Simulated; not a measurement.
# NiO2 (P-3m1): notebook

One crystal, NiO2, is run at these levels: PBE; tasks: single point.

Program: an electronic-structure code. These are calculated values, not measurements. Logs are shortened: lines on timing, memory, paths and dates and some standing lists are left out, and cuts for length are marked.

## 1. The structure

It takes space group P-3m1 (No. 164, trigonal). Conventional cell: a = 2.799 Å, b = 2.799 Å, c = 4.618 Å, α = 90.00°, β = 90.00°, γ = 120.00°. Ni (site symmetry -3m) has 6 O at 1.88 Å as nearest neighbours. O (site symmetry 3m) is surrounded by 3 Ni at 1.88 Å.

The cell comes from a database or a generator and needn't be the stable form of this composition.

## 2. Single point, PBE

input.yaml reads:

```yaml
crystal:
  lattice:
    - [2.798781865, 0.0, 0.0]
    - [-1.3993909325, 2.4238161948, 0.0]
    - [0.0, 0.0, 4.618273]
  atoms:
    - { symbol: Ni, position: [0.0, 0.0, 0.5] }
    - { symbol: O, position: [0.3333333333, 0.6666666667, 0.293961] }
    - { symbol: O, position: [0.6666666667, 0.3333333333, 0.706039] }
hamiltonian:
  xc: pbe
  pseudopotentials: { kind: paw }
kpoints:
  mp_grid: { grid: [11, 11, 6] }
scf:
  occupations: { method: fermi_dirac, width: 0.05 }
output:
  forces: true
  stress: true
  eigenvalues: true
```

Potentials or basis: built-in PAW.

Started as:

```sh
$ dft run input.yaml --threads 2 --pin off --max-ram 5632MiB --backend cpu --events-out ev --progress --plain --runs-dir out
```

Log:

```text
Warning: RAYON_NUM_THREADS=2 ignored (pool sized by the plan → 2); use --threads N
Engine: dft, aarch64-unknown-linux-gnu
Pseudopotentials: kind: paw
Pseudopotential: Ni, paw, valence charge 18, recommended cutoff 420 eV (normal), Ni.paw
Pseudopotential: O, paw, valence charge 6, recommended cutoff 420 eV (normal), O.paw
Functional definition: PBE
  parameter kappa = 0.804
  parameter beta = 0.06672455060314922
  exchange = pbe_x(kappa = kappa, mu = beta*pi^2/3)
  correlation = pbe_c(beta = beta)
Crystal: 3 atoms, lattice volume = 31.329 Å³
Basis set: ecut = 420 eV, 603 PW (Γ), exchange–correlation on 40×40×64 points (8 copies of the dense FFT grid, shifted against one another)
Bands: 19, of which v1, the nominal top of the filled ones, is band 15 counted from 1 (14 counted from 0)
Symmetry: 12 space group operations
Space group: P-3m1 (ITA 164), of the structure as read, at distance tolerance 3.2e-5 Å
k-points: 84 of 726
Non-local potential: Ni, projectors of the file, l = 0: 3, l = 1: 2, l = 2: 3, l = 3: 1
Non-local potential: O, projectors of the file, l = 0: 2, l = 1: 2, l = 2: 1
PAW form: soft (Blöchl's): semilocal exchange-correlation on the pseudo side does not see the compensation charge
PAW one-centre angular grid: Ni, 590 points (default); XC on 64 Gauss nodes
PAW one-centre angular grid: O, 110 points (default); XC on 64 Gauss nodes
Initial density: superposition of atomic densities (neutral atoms: chi_scale 0, normalization atom), corrected by the library's trained network
Initial wavefunctions: pseudopotential atomic-orbital guess
Functional: x = pbe(κ = 0.804, μ = 0.2195149727645171), c = pbe(β = 0.06672455060314922)
SCF iter   1: F=—  HF=-6971.744768 eV  |F-HF|=—  |Δ(HF+E_count)|=         —  Δρ=1.10e-2  dr2=2.41e-2  ethr=1.77e-3  ⟨swp⟩=5.9  Hψ=7010  notcnv=0
preconditioner: auto → none  [insulator: Δε(μ)=0.996 eV  Ē_g=12.742 eV  σ=0.050 eV  W_gap=1.00  n_scr=8 (ndim 8)  ℏωp=31.1 eV  f_vac=0.201  D(μ)=0.00/eV (n_scr^D=0)  ε∞_Penn≈7.0]
SCF iter   2: F=—  HF=-6971.766750 eV  |F-HF|=—  |Δ(HF+E_count)|=   2.20e-2  Δρ=3.14e-2  dr2=2.38e-1  ethr=8.04e-5  ⟨swp⟩=2.4  Hψ=3510  notcnv=0
SCF iter   3: F=—  HF=-6971.742531 eV  |F-HF|=—  |Δ(HF+E_count)|=   2.42e-2  Δρ=6.64e-3  dr2=8.86e-3  ethr=8.04e-5  ⟨swp⟩=2.8  Hψ=3069  notcnv=0
SCF iter   4: F=—  HF=-6971.741754 eV  |F-HF|=—  |Δ(HF+E_count)|=   7.77e-4  Δρ=1.28e-3  dr2=1.75e-4  ethr=2.95e-5  ⟨swp⟩=2.0  Hψ=2219  notcnv=0
SCF iter   5: F=—  HF=-6971.741786 eV  |F-HF|=—  |Δ(HF+E_count)|=   3.23e-5  Δρ=1.75e-4  dr2=3.16e-6  ethr=5.84e-7  ⟨swp⟩=2.3  Hψ=2102  notcnv=0
SCF iter   6: F=—  HF=-6971.741824 eV  |F-HF|=—  |Δ(HF+E_count)|=   3.73e-5  Δρ=3.12e-5  dr2=1.96e-7  ethr=1.05e-8  ⟨swp⟩=2.5  Hψ=2891  notcnv=0
SCF iter   7: F=-6971.741824 eV  HF=-6971.741824 eV  |F-HF|=1.50e-9  |Δ(HF+E_count)|=   4.21e-8  Δρ=9.34e-6  dr2=1.48e-8  ethr=3.33e-10  ⟨swp⟩=5.0  Hψ=6826  notcnv=0
SCF 1 converged in 7 iterations: F = -6971.741824 eV  dr2 = 1.48e-8
SCF converged after 7 iterations
Free energy (F): -6971.741824 eV
Harris-Foulkes:  -6971.741824 eV  (|F-HF|=1.50e-9)
Internal energy: -6971.741820 eV  (E = F + TS)
E sigma→0 (E₀):  -6971.741822 eV
Entropy (-TS):   -0.000003 eV (-0.001 meV/atom)
Fermi energy:    7.790656 eV
--- Per-component energies (eV) ---
  E_band       = -503.213586
  E_kinetic    = 623.676890
  E_local      = -6058.343694  (includes V_loc(G=0)·N_el)
  E_nonlocal   = 722.070020
  E_hartree    = 2540.392308
  E_xc         = -231.082597
  E_vxc        = -295.957623  (∫ρ·V_xc dr)
  E_paw        = -1934.124919  (= ΣΔE_a)
  E_vpaw       = -575.440206  (= ΣTr[D̂ρ^β])
  E_aug_tail   = 0.004746  (compensation charges beyond the density's cutoff)
  E_ewald      = -2634.334574
  E_smearing   = -0.000003  (= −TS)
  E_closure    = -0.000000  (closes the sum)
  Σ components = -6971.741824   (vs F -6971.741824, Δ=0.00e0)
--- Forces (eV/Å), atoms counted from 1 ---
  atom   1  Ni     0.00000000     0.00000000     0.00000000
  atom   2  O     -0.00000000     0.00000000     0.04163908
  atom   3  O     -0.00000000     0.00000000    -0.04163908
  max |Σ_I F_I| component: 1.39e-17 eV/Å
--- Stress (GPa, compression-positive) ---
        3.615456       0.000000       0.000000
        0.000000       3.615456       0.000000
        0.000000       0.000000       1.338312
  P = ⅓ Tr σ = 2.8564 GPa (28.564 kbar)
--- Band table (eV; the first three rows and the last of 84) ---
  k-point 0: bands = ["-96.9176", "-57.3438", "-57.3438", "-57.0854", "-12.3007", "-9.8834", "1.5015", "1.8559", "1.8559", "5.1720", "5.1720", "6.2394", "6.2394", "6.5677", "6.8625", "9.5142", "9.5142", "14.9936", "18.4346"]
  k-point 1: bands = ["-96.9176", "-57.3438", "-57.3438", "-57.0854", "-12.2743", "-9.9305", "1.6503", "1.8580", "1.8580", "5.1713", "5.1713", "6.1732", "6.2295", "6.2295", "7.0292", "9.5240", "9.5240", "15.3255", "18.3457"]
  k-point 2: bands = ["-96.9176", "-57.3438", "-57.3438", "-57.0854", "-12.2187", "-10.0270", "1.8626", "1.8626", "1.9922", "5.1699", "5.1699", "5.5798", "6.2113", "6.2113", "7.1393", "9.5445", "9.5445", "16.1636", "17.9676"]
  k-point 83: bands = ["-96.9125", "-57.3834", "-57.3737", "-57.0773", "-10.2804", "-10.2282", "1.4940", "1.7101", "2.5684", "3.7642", "3.8951", "4.5279", "5.5205", "6.3409", "6.5227", "8.9346", "8.9468", "20.8110", "21.8469"]
```

Run time: 1.4 s. Hardware: 2 threads of Arm Neoverse V2, shared host; peak memory 0.32 GiB.

Results:

* Free energy: -6971.7418 eV
* Pressure: 2.9 GPa
* Largest force: 0.042 eV/Å
* Band gap on the k mesh: 0.96 eV, indirect (least direct gap 1.22 eV)

Forces in eV/Å, atoms in the order of the input:
```
Ni   0.000  0.000  0.000
O    0.000  0.000  0.042
O    0.000  0.000 -0.042
```

Stress tensor (GPa, compression positive):
```
3.62 0.00 0.00
0.00 3.62 0.00
0.00 0.00 1.34
```

Caveat: odd divisions of the mesh miss points on the zone boundary, where band edges often lie, so the gap on the mesh can be too wide; the pressure holds a Pulay correction of +0.9 GPa for the finite cutoff. A k mesh can miss the band edges.

## 3. Single point, PBE, collinear spin, ferromagnetic start

Edit input.yaml of step 2 so:

```diff
@@ -6,3 +6,3 @@
   atoms:
-    - { symbol: Ni, position: [0.0, 0.0, 0.5] }
+    - { symbol: Ni, position: [0.0, 0.0, 0.5], spin: 1.0 }
     - { symbol: O, position: [0.3333333333, 0.6666666667, 0.293961] }
@@ -12,2 +12,4 @@
   pseudopotentials: { kind: paw }
+magnetization:
+  spin_polarized: true
 kpoints:
```

Potentials or basis: built-in PAW.

Started as:

```sh
$ dft run input.yaml --threads 2 --pin off --max-ram 5632MiB --backend cpu --events-out ev --progress --plain --runs-dir out
```

Run time: 4.3 s. Hardware: 2 threads of Arm Neoverse V2, shared host; peak memory 0.36 GiB.

It converged, with:

```
Free energy            : -6971.7418 eV
Pressure               : 2.9 GPa
Largest force          : 0.042 eV/Å
Band gap on the k mesh : 0.96 eV, indirect (least direct gap 1.22 eV)
Net moment             : 0.00 μB per cell
Absolute moment        : 0.00 μB per cell
```

Forces on the atoms (eV/Å):
```
Ni   0.000  0.000  0.000
O    0.000  0.000  0.042
O    0.000  0.000 -0.042
```

Stress tensor (GPa, compression positive):
```
3.61 0.00 0.00
0.00 3.61 0.00
0.00 0.00 1.34
```

Levels at points of the mesh, in eV from the valence-band top:
Spin up:
```tsv
k point	band 13	band 14	band 15	band 16	band 17	band 18
(0.00, 0.00, 0.00)	-1.04	-0.71	-0.42	2.23	2.23	7.71
(0.00, 0.00, -0.50)	-1.08	-1.08	-0.11	2.27	2.27	9.80
```
Spin down:
```
            k point  band 11  band 12  band 13  band 14  band 15  band 16  band 17  band 18  band 19  band 20
 (0.00, 0.00, 0.00)    -2.11    -1.04    -1.04    -0.71    -0.42     2.23     2.23     7.71    11.15    14.95
(0.00, 0.00, -0.50)    -2.11    -2.00    -1.08    -1.08    -0.11     2.27     2.27     9.80     9.98    14.25
```

Caveat: odd divisions of the mesh miss points on the zone boundary, where band edges often lie, so the gap on the mesh can be too wide; the pressure holds a Pulay correction of +0.9 GPa for the finite cutoff; the starting moments weren't kept. A k mesh can miss the band edges.

## 4. Single point, PBE, collinear spin, random start

Edit input.yaml of step 3 so:

```diff
@@ -6,3 +6,3 @@
   atoms:
-    - { symbol: Ni, position: [0.0, 0.0, 0.5], spin: 1.0 }
+    - { symbol: Ni, position: [0.0, 0.0, 0.5], spin: 0.78 }
     - { symbol: O, position: [0.3333333333, 0.6666666667, 0.293961] }
```

Started as:

```sh
$ dft run input.yaml --threads 2 --pin off --max-ram 5632MiB --backend cpu --events-out ev --progress --plain --runs-dir out
```

Run time: 4 s. Hardware: 2 threads of Arm Neoverse V2, shared host; peak memory 0.37 GiB.

The run converged. Its results:

| Item | Value |
| --- | --- |
| Free energy | -6971.7418 eV |
| Pressure | 2.9 GPa |
| Largest force | 0.042 eV/Å |
| Band gap on the k mesh | 0.96 eV, indirect (least direct gap 1.22 eV) |
| Net moment | 0.00 μB per cell |
| Absolute moment | 0.00 μB per cell |

Forces in eV/Å, atoms in the order of the input:
```
Ni   0.000  0.000  0.000
O    0.000  0.000  0.042
O    0.000  0.000 -0.042
```

Stress tensor (GPa, compression positive):
```
3.61 0.00 0.00
0.00 3.61 0.00
0.00 0.00 1.34
```

Levels at points of the mesh, in eV from the valence-band top:
Spin up:
```csv
k point,band 11,band 12,band 13,band 14,band 15,band 16,band 17,band 18,band 19,band 20
"(0.00, 0.00, 0.00)",-2.11,-1.04,-1.04,-0.71,-0.42,2.23,2.23,7.71,11.15,14.95
"(0.00, 0.00, -0.50)",-2.11,-2.00,-1.08,-1.08,-0.11,2.27,2.27,9.80,9.98,14.25
```
Spin down:
```csv
k point,band 13,band 14,band 15,band 16,band 17,band 18
"(0.00, 0.00, 0.00)",-1.04,-0.71,-0.42,2.23,2.23,7.71
"(0.00, 0.00, -0.50)",-1.08,-1.08,-0.11,2.27,2.27,9.80
```

Caveat: odd divisions of the mesh miss points on the zone boundary, where band edges often lie, so the gap on the mesh can be too wide; the pressure holds a Pulay correction of +0.9 GPa for the finite cutoff; the starting moments weren't kept.

## 5. Summary

```tsv
spin	gap on the mesh (eV)	pressure (GPa)	moment (μB)	largest force (eV/Å)
off	0.96	2.9	-	0.04
collinear, ferromagnetic start	0.96	2.9	0.00	0.04
collinear, random start	0.96	2.9	0.00	0.04
```

Alike in all rows: task single point; level PBE; potentials or basis built-in PAW; cell as given; k mesh 11 × 11 × 6; cutoff (eV) 420; smearing fermi-dirac 0.05 eV.

On the cell as given the gap runs from 0.96 eV (PBE) to 0.96 eV (PBE).

Caveats: odd divisions of the mesh miss points on the zone boundary, where band edges often lie, so the gap on the mesh can be too wide; the starting moments weren't kept (some runs).

Absolute energies hang on the potentials; compare differences alone.
